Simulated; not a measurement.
# SnSe2 (P-3m1): a series of runs, part 2 of 2

The steps go on from the part before.

### 4 Projected density of states, PBEsol, collinear spin, ferromagnetic start (cell squeezed)

input.yaml

```yaml
crystal:
  lattice:
    - [3.6520202151, 0.0, 0.0]
    - [-1.8260101075, 3.1627422813, 0.0]
    - [0.0, 0.0, 5.8800304486]
  atoms:
    - { symbol: Sn, position: [0.0, 0.0, 0.0], spin: 0.5 }
    - { symbol: Se, position: [0.6666666667, 0.3333333333, 0.751] }
    - { symbol: Se, position: [0.3333333333, 0.6666666667, 0.249] }
kpoints:
  mp_grid: { grid: [8, 8, 5] }
  band_path:
    path:
      - [0.0, 0.0, 0.0]
      - [0.5, 0.0, 0.0]
      - [0.3333333333, 0.3333333333, 0.0]
      - [0.0, 0.0, 0.0]
      - [0.0, 0.0, 0.5]
      - [0.5, 0.0, 0.5]
      - [0.3333333333, 0.3333333333, 0.5]
      - [0.0, 0.0, 0.5]
    npoints: 10
scf:
  occupations: { method: methfessel_paxton, width: 0.05 }
  lower_state_search: "off"
hamiltonian:
  xc: pbesol
  pseudopotentials:
    kind: all_electron
    lapw: { basis_error: 0.0001 }
    relativity: none
magnetization:
  spin_polarized: true
output:
  forces: true
  stress: true
  eigenvalues: true
  fatbands: true
  dos: { projected: true, de: 0.1, e_range: [-10, 8] }
  populations: true
```

Potentials or basis: all-electron LAPW, non-relativistic.

Run with:

```bash
$ dft run input.yaml --threads 2 --pin off --max-ram 6144MiB --backend cpu --events-out ev --progress --plain --runs-dir out
```

Run time: 1.9 min. Hardware: 2 threads of Arm Neoverse V2, shared host; peak memory 0.91 GiB.

It converged, with:

| Item | Value |
| --- | --- |
| Free energy | -294477.5115 eV |
| Pressure | 16.6 GPa |
| Largest force | 2.159 eV/Å |
| Band gap on the k mesh | 1.28 eV, indirect (least direct gap 1.93 eV) |
| Band gap along the path | 1.43 eV, indirect (least direct gap 1.95 eV) |
| Net moment | 0.00 μB per cell |
| Absolute moment | 0.00 μB per cell |
| Loewdin charges | Sn +0.65; Se -0.25 e |

Forces on the atoms (eV/Å):
```
Sn   0.000  0.000  0.000
Se   0.000  0.000 -2.159
Se   0.000  0.000  2.159
```

Stress tensor (GPa, compression positive):
```
16.28  0.00  0.00
 0.00 16.28  0.00
 0.00  0.00 17.28
```

Levels at the corners of the path, in eV from the valence-band top:
Spin up:
```
point  band 36  band 37  band 38  band 39  band 40  band 41  band 42  band 43  band 44  band 45
    Γ    -0.93    -0.93    -0.60    -0.60     0.00     2.49     2.96     4.76     4.76     7.95
    M    -5.35    -3.52    -3.32    -1.58    -0.48     1.47     3.82     5.11     5.66     7.90
    K    -4.41    -4.41    -4.09    -2.04    -2.04     1.87     7.28     7.28     7.39     8.03
    Γ    -0.93    -0.93    -0.60    -0.60     0.00     2.49     2.96     4.76     4.76     7.95
    A    -2.66    -1.03    -1.03    -0.42    -0.42     3.09     3.59     4.41     4.41     8.05
    L    -5.91    -3.13    -2.27    -1.16    -0.97     1.43     4.13     4.62     5.26     6.89
    H    -5.08    -5.08    -4.56    -0.56    -0.56     3.60     4.78     4.78     6.37     8.34
    A    -2.66    -1.03    -1.03    -0.42    -0.42     3.09     3.59     4.41     4.41     8.05
```
Spin down:
| point | band 36 | band 37 | band 38 | band 39 | band 40 | band 41 | band 42 | band 43 | band 44 | band 45 |
| --- | --- | --- | --- | --- | --- | --- | --- | --- | --- | --- |
| Γ | -0.93 | -0.93 | -0.60 | -0.60 | 0.00 | 2.49 | 2.96 | 4.76 | 4.76 | 7.95 |
| M | -5.35 | -3.52 | -3.32 | -1.58 | -0.48 | 1.47 | 3.82 | 5.11 | 5.66 | 7.90 |
| K | -4.41 | -4.41 | -4.09 | -2.04 | -2.04 | 1.87 | 7.28 | 7.28 | 7.39 | 8.03 |
| Γ | -0.93 | -0.93 | -0.60 | -0.60 | 0.00 | 2.49 | 2.96 | 4.76 | 4.76 | 7.95 |
| A | -2.66 | -1.03 | -1.03 | -0.42 | -0.42 | 3.09 | 3.59 | 4.41 | 4.41 | 8.05 |
| L | -5.91 | -3.13 | -2.27 | -1.16 | -0.97 | 1.43 | 4.13 | 4.62 | 5.26 | 6.89 |
| H | -5.08 | -5.08 | -4.56 | -0.56 | -0.56 | 3.60 | 4.78 | 4.78 | 6.37 | 8.34 |
| A | -2.66 | -1.03 | -1.03 | -0.42 | -0.42 | 3.09 | 3.59 | 4.41 | 4.41 | 8.05 |

States per cell in windows of 1 eV (zero at the valence-band top; states under -8 eV left out):
| from (eV) | up | down |
| --- | --- | --- |
| -8.0 | 0.43 | 0.43 |
| -7.0 | 0.34 | 0.34 |
| -6.0 | 0.68 | 0.68 |
| -5.0 | 0.58 | 0.58 |
| -4.0 | 0.98 | 0.98 |
| -3.0 | 0.76 | 0.76 |
| -2.0 | 1.12 | 1.12 |
| -1.0 | 1.11 | 1.11 |
| 0.0 | 0.00 | 0.00 |
| 1.0 | 0.17 | 0.17 |
| 2.0 | 0.64 | 0.64 |
| 3.0 | 0.24 | 0.24 |
| 4.0 | 0.82 | 0.82 |
| 5.0 | 1.41 | 1.41 |
| 6.0 | 1.25 | 1.25 |
| 7.0 | 0.71 | 0.71 |

Caveat: relativity is left out, which matters for the heavier elements; spin-orbit coupling is left out, which moves the levels of the heavy elements; this functional lacks dispersion, which binds the layers, so the pressure and a relaxed spacing across them are unreliable; the starting moments weren't kept.

### 5 Phonons, PBE-PBEsol, collinear spin, ferromagnetic start

input.yaml

```yaml
crystal:
  lattice:
    - [3.811, 0.0, 0.0]
    - [-1.9055, 3.3004228138, 0.0]
    - [0.0, 0.0, 6.136]
  atoms:
    - { symbol: Sn, position: [0.0, 0.0, 0.0], spin: 0.5 }
    - { symbol: Se, position: [0.6666666667, 0.3333333333, 0.751] }
    - { symbol: Se, position: [0.3333333333, 0.6666666667, 0.249] }
kpoints:
  mp_grid: { grid: [8, 8, 5] }
scf:
  occupations: { method: cold, width: 0.05 }
  lower_state_search: "off"
hamiltonian:
  xc: { exchange: pbe, correlation: pbesol }
  pseudopotentials:
    kind: all_electron
    lapw: { basis_error: 0.001, muffin_tin_radii: { Se: 1.205, Sn: 1.205 } }
magnetization:
  spin_polarized: true
output: {}
phonons:
  method: fd
  supercell: [1, 1, 1]
```

Potentials or basis: all-electron LAPW, scalar-relativistic.

Run with:

```bash
$ dft run input.yaml --threads 2 --pin off --max-ram 6144MiB --backend cpu --events-out ev --progress --plain --runs-dir out
```

Standard output:

```text
Warning: RAYON_NUM_THREADS=2 ignored (pool sized by the plan → 2); use --threads N
LAPW: plane waves up to 9.825 Å⁻¹, error target 1.0e-3 eV per atom; small_component_spin mean_spin; Se in spheres of 1.205 Å, 24 of its electrons in bands, Dirac shells []; Sn in spheres of 1.205 Å, 32 of its electrons in bands, Dirac shells [] (how accurate: hamiltonian.pseudopotentials.lapw.basis_error, Limitations)
Engine: dft, aarch64-unknown-linux-gnu
Pseudopotentials: kind: all_electron
Pseudopotential: Sn, LAPW, valence charge 32, lapw/all_electron/scalar/gaussian/Sn, Koelling and Harmon's equation, gaussian nucleus
Pseudopotential: Se, LAPW, valence charge 24, lapw/all_electron/scalar/gaussian/Se, Koelling and Harmon's equation, gaussian nucleus
Functional definition: unnamed
  exchange = pbe_x
  correlation = pbe_c(beta = 0.046)
Crystal: 3 atoms, lattice volume = 77.178 Å³
Basis set: ecut = 367.7953120330263 eV, 1237 PW (Γ), exchange–correlation at level 2
Bands: 49, of which v1, the nominal top of the filled ones, is band 40 counted from 1 (39 counted from 0)
Symmetry: 12 space group operations
k-points: 40 of 320
Non-local potential: Sn, projectors of the file, none
Non-local potential: Se, projectors of the file, none
Initial density: superposition of atomic densities (chi_scale 0.1, normalization cell, long waves kept (reshape's long-wave potential 0.12 eV rms))
Starting moments: Σ|m| = 0.5 μB on 1 of 3 sites
Initial wavefunctions: plane waves of lowest kinetic energy (no species holds an atomic orbital)
Functional: x = pbe(κ = 0.804, μ = 0.2195149727645171), c = pbesol(β = 0.046)
iter 1 solved again at ethr=1.32e-3 eV; its pass at ethr=1.00e-1 eV (dr2=1.06e0 eV) is discarded
SCF iter   1: F=—  HF=-300364.245086 eV  |F-HF|=—  |Δ(HF+E_count)|=         —  Δρ=1.53e-2 (↑1.53e-2 ↓1.45e-2)  dr2=1.06e0  dr2_m=1.15e-2  M=0.000 μB ∫|m|=0.098 μB  β_m=0.30  ethr=1.32e-3  ⟨swp⟩=2.0  Hψ=24094  notcnv=0
preconditioner: auto → Resta (q_TF=auto, 2.745 Å⁻¹)  ε∞=2.4  [insulator: Δε(μ)=1.079 eV  Ē_g=18.238 eV  σ=0.050 eV  W_gap=1.00  n_scr=22 (ndim 8)  ℏωp=21.6 eV  f_vac=0.181  D(μ)=0.00/eV (n_scr^D=0)  ε∞_Penn≈2.4]
spin=Collinear: Resta preconditioning applied to the charge; magnetization (m = ρ↑ − ρ↓) channel mixes plain (no charge-response kernel on spin).
SCF iter   2: F=—  HF=-300364.047463 eV  |F-HF|=—  |Δ(HF+E_count)|=   1.98e-1  S|Δr|=    0.00e0  Δρ=1.01e-2 (↑1.01e-2 ↓9.74e-3)  dr2=4.04e-1  dr2_m=5.86e-3  M=0.000 μB ∫|m|=0.077 μB  β_m=0.30  ethr=1.32e-3  ⟨swp⟩=2.0  Hψ=11662  notcnv=0
SCF iter   3: F=—  HF=-300363.968323 eV  |F-HF|=—  |Δ(HF+E_count)|=   7.91e-2  S|Δr|=    0.00e0  Δρ=4.49e-3 (↑4.19e-3 ↓4.49e-3)  dr2=5.39e-2  dr2_m=3.01e-3  M=0.000 μB ∫|m|=0.061 μB  β_m=0.30  ethr=5.05e-4  ⟨swp⟩=2.0  Hψ=11619  notcnv=0
iter 4 solved again at ethr=3.12e-6 eV; its pass at ethr=6.74e-5 eV (dr2=2.50e-3 eV) is discarded
SCF iter   4: F=—  HF=-300363.971063 eV  |F-HF|=—  |Δ(HF+E_count)|=         —  Δρ=1.82e-3 (↑1.68e-3 ↓1.82e-3)  dr2=2.50e-3  dr2_m=1.57e-3  M=0.000 μB ∫|m|=0.048 μB  β_m=0.30  ethr=3.12e-6  ⟨swp⟩=2.0  Hψ=19494  notcnv=0
the basis was enlarged: its passes take 220.8 KiB over the memory plan, 2 of 2 planned eigensolver slots
SCF iter   5: F=—  HF=-300363.973976 eV  |F-HF|=—  |Δ(HF+E_count)|=   2.91e-3  S|Δr|=    0.00e0  Δρ=1.18e-3 (↑1.14e-3 ↓1.18e-3)  dr2=6.49e-4  dr2_m=8.28e-4  M=0.000 μB ∫|m|=0.037 μB  β_m=0.30  ethr=3.12e-6  ⟨swp⟩=2.4  Hψ=11182  notcnv=0
[... 57 lines left out ...]
SCF converged after 14 iterations
Stability not checked: this state was not tested for a lower state beside it, because cold or Methfessel-Paxton smearing, or corrected tetrahedra, fill the levels in a way that the test cannot read (fill_not_monotonic; see scf.lower_state_search)
Magnetization: 0.0000 μB (40.0000 up, 40.0000 down)
Absolute magnetization: 0.0000 μB (∫|ρ↑−ρ↓|)
Spin contamination: 0.0000 ħ² per cell (⟨S²⟩ above its minimum at these occupations)
Per-site moments (μB) at R_I (Å): [(-4.4109498276156955e-8, 1.205), (1.283822044229055e-7, 1.205), (1.283822044229055e-7, 1.205)]
Free energy (F): -300363.976923 eV
Harris-Foulkes:  -300363.976923 eV  (|F-HF|=1.16e-10)
Internal energy: -300363.976923 eV  (E = F + TS)
E sigma→0 (E₀):  -300363.976923 eV
Fermi energy:    9.898587 eV
Step filling:    the computed levels leave a gap of 0.8006 eV = 16.0 smearing widths at the electron count; against every level under it full and every level over it empty, smearing changes F+E_penalty+E_count by -9.06e-33 meV and its σ→0 estimate by -5.61e-29 meV
--- Per-component energies (eV) ---
  E_band       = -8513.933569
  E_kinetic    = 312184.020022
  E_xc         = -9313.646740
  E_electrostatic = -603234.350205  (all electrons and nuclei)
  E_smearing   = 0.000000  (= −TS)
  E_closure    = 0.000000  (closes the sum)
  E_atoms      = -300352.449595  (free atoms, spherical and without spin; not in F)
  Σ components = -300363.976923   (vs F -300363.976923, Δ=0.00e0)
  Basis errors (estimates in eV, not in F): energy 2.4e-4 per atom: plane waves 2.1e-4 (1.2e-4 summed), levels above the bands 0.0e0, relativity 3.5e-8, radial functions 3.1e-5, core shells 6.6e-8; eigenvalues (radial functions only) 1.1e-6; not estimated: angular momenta, meshes, grids; target (lapw.basis_error) 1.0e-3; muffin-tin radii Se 1.205 Å, Sn 1.205 Å
--- Forces (eV/Å), atoms counted from 1 ---
  atom   1  Sn     0.00000000    -0.00000000     0.00000000
  atom   2  Se    -0.00000000     0.00000000    -0.84612361
  atom   3  Se     0.00000000    -0.00000000     0.84612361
  max |Σ_I F_I| component: 1.14e-31 eV/Å
--- Band table (eV; the first three rows and the last of 80) ---
  k-point 0 ↑: bands = ["-458.9284", "-458.9284", "-458.9283", "-458.9233", "-458.9233", "-197.5880", "-197.5880", "-137.0917", "-137.0917", "-137.0917", "-137.0917", "-137.0468", "-137.0468", "-119.7540", "-75.5436", "-75.5436", "-75.5386", "-37.3602", "-37.3602", "-37.3601", "-37.3601", "-37.3268", "-37.3268", "-37.3262", "-37.3262", "-37.3136", "-37.3134", "-11.8455", "-11.8455", "-11.8042", "-11.7909", "-11.7909", "-4.5381", "-2.7762", "3.3945", "8.7658", "8.7658", "9.0786", "9.0786", "9.4528", "10.5220", "12.4484", "14.1119", "14.1119", "17.6693", "18.4888", "18.4888", "19.1035", "19.6663"]
  k-point 1 ↑: bands = ["-458.9284", "-458.9284", "-458.9283", "-458.9233", "-458.9233", "-197.5880", "-197.5880", "-137.0917", "-137.0917", "-137.0917", "-137.0917", "-137.0468", "-137.0468", "-119.7540", "-75.5436", "-75.5436", "-75.5386", "-37.3602", "-37.3602", "-37.3601", "-37.3601", "-37.3268", "-37.3268", "-37.3263", "-37.3263", "-37.3136", "-37.3134", "-11.8455", "-11.8455", "-11.8042", "-11.7909", "-11.7909", "-4.4857", "-2.8878", "3.6646", "8.5854", "8.7270", "8.7270", "9.1387", "9.1387", "11.1918", "12.4523", "14.0151", "14.0151", "17.8857", "18.2516", "18.2516", "18.4521", "20.1350"]
  k-point 2 ↑: bands = ["-458.9284", "-458.9284", "-458.9283", "-458.9233", "-458.9233", "-197.5880", "-197.5880", "-137.0917", "-137.0917", "-137.0917", "-137.0917", "-137.0468", "-137.0468", "-119.7540", "-75.5436", "-75.5436", "-75.5386", "-37.3601", "-37.3601", "-37.3601", "-37.3601", "-37.3267", "-37.3267", "-37.3264", "-37.3264", "-37.3136", "-37.3135", "-11.8455", "-11.8455", "-11.8041", "-11.7909", "-11.7909", "-4.3860", "-3.0780", "4.1952", "7.5896", "8.6814", "8.6814", "9.2197", "9.2197", "11.7992", "12.4280", "13.8662", "13.8662", "17.7396", "17.9656", "17.9656", "18.4425", "20.2192"]
  k-point 39 ↓: bands = ["-458.9284", "-458.9284", "-458.9283", "-458.9233", "-458.9233", "-197.5880", "-197.5880", "-137.0917", "-137.0917", "-137.0917", "-137.0917", "-137.0468", "-137.0468", "-119.7540", "-75.5438", "-75.5438", "-75.5386", "-37.3599", "-37.3598", "-37.3597", "-37.3597", "-37.3268", "-37.3267", "-37.3266", "-37.3265", "-37.3132", "-37.3132", "-11.8801", "-11.8520", "-11.7972", "-11.7813", "-11.7702", "-2.5455", "-2.3532", "2.0622", "5.1070", "5.4665", "6.1546", "8.8145", "9.0843", "11.7148", "14.3126", "14.5430", "15.7525", "16.9439", "17.9297", "19.2127", "19.4928", "20.7298"]
--- Phonons: 3 displaced members + reference (amplitude 0.01 Å, Σ member SCF iterations 20) ---
  symmetry images taken by strict's conditions (phonons.symmetry_images: auto; settled by no image being taken that strict refuses)
  ASR residual: 2.338e-4 → 0.000e0 eV/Å²; symmetrization residual: 2.360e-4 eV/Å²
  largest component of a force at the reference: 8.5e-1 eV/Å
  ASR residual per site (eV/Å²): 2.34e-4 2.27e-4 2.27e-4
  Γ frequencies (cm⁻¹): 0.00 0.00 0.00 132.23 132.23 164.32 164.32 194.57 255.60
  density of states and harmonic sums: on the 19×19×10 q-mesh, interpolated from the force constants of a 1×1×1 supercell (no non-analytic term)
  largest difference from the sums on the solved wave vectors: F 5.79e-1 eV, S 8.37e-4 and C_V 2.58e-4 eV/K
  zero-point energy: 0.077020 eV/cell   skipped modes (ω ≤ 0): 18, of them read as no rigid motion or as one in doubt: 15 (7.479e-3 modes/cell left out, lowest 0.00 cm⁻¹)   left out of the sums: 9.23e-4 of the cell's modes: C_V's classical limit lies that fraction below 3 k_B per atom; for a crystal, a wire or a layer, F and S can be off by more, and a phonons.interpolated_qmesh denser along its periods is the remedy for the sampling
```

phthermo.tsv:

```text
# format = dft-phthermo/1
# interpolated_qmesh = 19 19 10
# force_constants_supercell = 1 1 1
# published_state_doubts = seeded_moment_not_kept
# phonon_supercell_doubts = seeded_moment_not_kept
# non_analytic_term = not included (the non-analytic LO-TO correction is not applied to the interpolated dynamical matrix; polar crystals: no LO-TO splitting at GAMMA, and LO and other optical branches, acoustic branches and sound speeds, and with them the density of states and the thermodynamics, can be off between the wave vectors that the force constants were sampled on, most near GAMMA; a larger extent of the force constants narrows that region and is not shown to mend the acoustic slopes)
# zero_point_energy_ev = 7.7019960235e-2
# n_skipped_modes = 18
# share_of_modes_left_out = 9.2336103416e-4
# vibrations_at_or_below_zero_n_entries = 15
# vibrations_at_or_below_zero_modes_per_cell = 7.4792243767e-3
# vibrations_at_or_below_zero_lowest_omega_inv_cm = 0.000
# rigid_motions_known_by = geometry
# t_k	f_vib_ev	s_ev_per_k	c_v_ev_per_k
0.0000	7.7019960235e-2	0.0000000000e0	0.0000000000e0
10.0000	7.7012317141e-2	2.9580793880e-6	7.5949504553e-6
20.0000	7.6928061466e-2	1.5701218804e-5	3.7063243410e-5
30.0000	7.6654844159e-2	4.1399274951e-5	9.9450455055e-5
40.0000	7.6051562454e-2	8.1455124490e-5	1.8515292794e-4
50.0000	7.4989469419e-2	1.3236809608e-4	2.7364147899e-4
[... 93 lines left out ...]
990.0000	-1.2875377311e0	2.0782985306e-3	7.7193859335e-4
1000.0000	-1.3083595736e0	2.0860570633e-3	7.7199622694e-4
```

It took 8.6 min on 2 threads of Arm Neoverse V2, shared host; peak memory 1.2 GiB.

Results:

```yaml
Free_energy: -300363.9769 eV
Largest_force: 0.846 eV/Å
Band_gap_on_the_k_mesh: 0.80 eV, indirect (least direct gap 1.07 eV)
Net_moment: 0.00 μB per cell
Absolute_moment: 0.00 μB per cell
Highest_phonon_frequency_at_Γ_LO-TO_splitting_left_out: 256 cm⁻¹
```

Forces in eV/Å, atoms in the order of the input:
```
Sn   0.000  0.000  0.000
Se   0.000  0.000 -0.846
Se   0.000  0.000  0.846
```

Phonon frequencies in cm⁻¹ (negative: imaginary):
```tsv
q point	frequencies
(0.000, 0.000, 0.000)	0 0 0 132 132 164 164 195 256
```

Caveat: a metal's response needs a denser mesh; spin-orbit coupling is left out, which moves the levels of the heavy elements; an odd mesh through Γ misses points on the zone boundary, where band edges often lie; the starting moments weren't kept.

### 6 The runs side by side

| task | level | potentials or basis | spin | cell | k mesh | cutoff (eV) | smearing | search for lower states | sphere radius (all atoms) | basis error allowed | other keys | gap on the mesh (eV) | pressure (GPa) | moment (μB) | largest force (eV/Å) |
| --- | --- | --- | --- | --- | --- | --- | --- | --- | --- | --- | --- | --- | --- | --- | --- |
| band structure | Slater exchange only | all-electron LAPW, scalar-relativistic | collinear, ferromagnetic start | cell squeezed | 12 × 12 × 8 | 280 | tetrahedron-uncorrected | off | - | 0.001 eV/atom | scf.occupations.width = left out; … | 0.65 | 13.0 | 0.00 | 1.84 |
| band structure | BLYP | all-electron PAW datasets made for the crystal | collinear, random start | as given | 8 × 8 × 5 | 340 | fermi-dirac 0.1 eV | - | - | - | - | 0.80 | 9.6 | 0.00 | 1.06 |
| projected density of states | PBEsol | all-electron LAPW, non-relativistic | collinear, ferromagnetic start | cell squeezed | 8 × 8 × 5 | 371 | methfessel-paxton 0.05 eV | off | - | 0.0001 eV/atom | hamiltonian.pseudopotentials.lapw.basis_error = 0.0001 | 1.28 | 16.6 | 0.00 | 2.16 |
| phonons | PBE-PBEsol | all-electron LAPW, scalar-relativistic | collinear, ferromagnetic start | as given | 8 × 8 × 5 | 368 | cold 0.05 eV | off | 1.205 Å | 0.001 eV/atom | hamiltonian.pseudopotentials.lapw.muffin_tin_radii = 1.205 | 0.80 | - | 0.00 | 0.85 |

Caveats: spin-orbit coupling is left out, which moves the levels of the heavy elements; the starting moments weren't kept; this functional lacks dispersion, which binds the layers, so the pressure and a relaxed spacing across them are unreliable (some runs); forces of over 1 eV/Å show positions far from the minimum, so gaps and moduli don't describe the material at rest (some runs); relativity is left out, which matters for the heavier elements (some runs); a metal's response needs a denser mesh (some runs); an odd mesh through Γ misses points on the zone boundary, where band edges often lie (some runs).

Compare energies only between runs with the same functional and basis.
